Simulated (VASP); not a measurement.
HfS2: relaxation of cell and atoms with LDA

HfS2:

```
Hf S
1.0
     3.59047    0.00000    0.00000
    -1.79524    3.10944    0.00000
     0.00000    0.00000    5.97372
Hf S
1 2
Direct
  0.00000 0.00000 0.00000
  0.33333 0.66667 0.23605
  0.66667 0.33333 0.76395
```

The cell is a database's computed one.

The cell isn't the ideal one: volume scaled by 0.96.

| Item | Value |
| --- | --- |
| Program | VASP 6.6.1 |
| Task | relaxation of cell and atoms |
| Functional | LDA |
| Potentials or basis | VASP PAW LDA potentials, release 64 (Hf_pv, S) |
| Cutoff | 600 eV |
| k mesh | 8 × 8 × 5 |
| Occupations | fermi-dirac, width 0.05 eV |
| Spin | no spin polarisation |
| Optimiser | FIRE |
| Further INCAR settings | ALGO = Normal; EDIFF = 1.00e-06 |

| Quantity | Value |
| --- | --- |
| Relaxed volume | 20.67 Å³/atom |
| Relaxed cell | a = 3.554 Å, b = 3.554 Å, c = 5.670 Å, α = 90.00°, β = 90.00°, γ = 120.00° |
| Space group after relaxing (to 0.05 Å) | P-3m1 (No. 164) |
| Energy gained by relaxing | 9.9 meV/atom |
| Ionic steps | 29 |
| Pressure after relaxing | 0.1 GPa |
| Largest force after relaxing | 0.009 eV/Å |
| Band gap on the k mesh | 0.64 eV, indirect (least direct gap 1.61 eV) |

Forces in eV/Å, atoms in the order of the input:
```
Hf   0.000  0.000  0.000
S    0.000  0.000 -0.009
S    0.000  0.000  0.009
```

Step by step:
```csv
step,energy change (eV),largest force (eV/Å),pressure (GPa),volume (Å³)
1,0.0000,0.2605,-0.33,66.69
2,-0.0015,0.2318,-0.44,66.66
3,-0.0040,0.1805,-0.63,66.59
4,-0.0068,0.1182,-0.82,66.45
5,-0.0095,0.0606,-0.93,66.22
6,-0.0119,0.0223,-0.89,65.89
7,-0.0141,0.0105,-0.67,65.46
8,-0.0158,0.0228,-0.31,64.96
9,-0.0171,0.0474,0.12,64.41
10,-0.0184,0.0601,0.41,63.90
11,-0.0207,0.0425,0.43,63.49
12,-0.0239,0.0041,0.14,63.20
13,-0.0270,0.0446,-0.23,62.96
14,-0.0292,0.0248,-0.28,62.61
15,-0.0289,0.0597,0.16,62.08
16,-0.0290,0.0495,0.10,62.09
17,-0.0291,0.0311,0.01,62.11
18,-0.0293,0.0087,-0.09,62.13
19,-0.0294,0.0119,-0.17,62.14
20,-0.0295,0.0251,-0.20,62.12
21,-0.0295,0.0285,-0.15,62.08
22,-0.0295,0.0228,-0.05,62.03
23,-0.0295,0.0094,0.09,61.97
24,-0.0295,0.0095,0.09,61.98
25,-0.0295,0.0096,0.08,61.98
26,-0.0295,0.0097,0.08,61.99
27,-0.0295,0.0097,0.07,61.99
28,-0.0296,0.0097,0.06,62.00
29,-0.0296,0.0095,0.05,62.01
```

Final structure:
```cif
data_structure
_symmetry_space_group_name_H-M 'P 1'
_symmetry_Int_Tables_number 1
_cell_length_a 3.5536
_cell_length_b 3.5536
_cell_length_c 5.6704
_cell_angle_alpha 90.000
_cell_angle_beta 90.000
_cell_angle_gamma 120.000
_cell_volume 62.01
loop_
_atom_site_label
_atom_site_type_symbol
_atom_site_fract_x
_atom_site_fract_y
_atom_site_fract_z
_atom_site_occupancy
Hf1 Hf 0.00000 0.00000 0.00000 1
S1 S 0.33333 0.66667 0.25477 1
S2 S 0.66667 0.33333 0.74523 1
```

Levels at points of the mesh, in eV from the valence-band top:
| k point | band 9 | band 10 | band 11 | band 12 | band 13 | band 14 |
| --- | --- | --- | --- | --- | --- | --- |
| (0.00, 0.00, 0.00) | -0.17 | -0.17 | 0.00 | 1.68 | 1.68 | 2.22 |
| (0.50, 0.00, 0.00) | -2.74 | -2.42 | -1.56 | 0.80 | 3.94 | 4.06 |

Wall time 23 min on 1 thread of Intel(R) Xeon(R) Platinum 8488C (Sapphire Rapids) (shared host), peak memory 0.18 GiB.

Caveat: spin-orbit coupling is left out, which moves the levels of the heavy elements; an odd mesh through Γ misses points on the zone boundary, where band edges often lie.
